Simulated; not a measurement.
Ni3Sn:

```
Sn Ni
1.0
     0.00000    2.99000    2.99000
     2.99000    0.00000    2.99000
     2.99000    2.99000    0.00000
Sn Ni
1 3
Direct
  0.00000 0.00000 0.00000
  0.75000 0.75000 0.75000
  0.25000 0.25000 0.25000
  0.50000 0.50000 0.50000
```

Program: an electronic-structure code. Alike in all runs: task single point; potentials or basis built-in PAW; cell as given; cutoff (eV) 420.

**Question.** Order these runs on this cell by their pressure, lowest first.
A. level PBEsol; spin collinear, ferromagnetic start; k mesh 8 × 8 × 8; smearing gaussian 0.1 eV
B. level RPBE; spin collinear, ferromagnetic start; k mesh 8 × 8 × 8; smearing gaussian 0.05 eV
C. level revPBE+D4+U; spin non-collinear, random start; U Ni d U = 8 eV; k mesh 6 × 6 × 6; smearing gaussian 0.05 eV; hubbard projectors ortho-atomic (the default); double counting fll (the default)

**Answer.** A (-10.7 GPa), C (-7.7 GPa), B (1.0 GPa).

Caveats: the PAW data sets come from PBE, with cores solved anew for the run's functional, which leaves a small shift of forces and pressure; the starting moments weren't kept; the magnetic or orbital state may not be the lowest (some runs); pairwise dispersion overbinds metals, which lowers pressure and volume (some runs); the U is typed as a test and isn't derived for this compound (some runs).

Wall-clock times with 4 atoms in the input: PBEsol single point, 8 s; RPBE single point, 10 s; revPBE+D4+U single point, 5.5 min. They ran on 2 threads of Arm Neoverse V2. Each time covers all that its run computed. The hosts were shared, so the times are rough. The program was a development build.
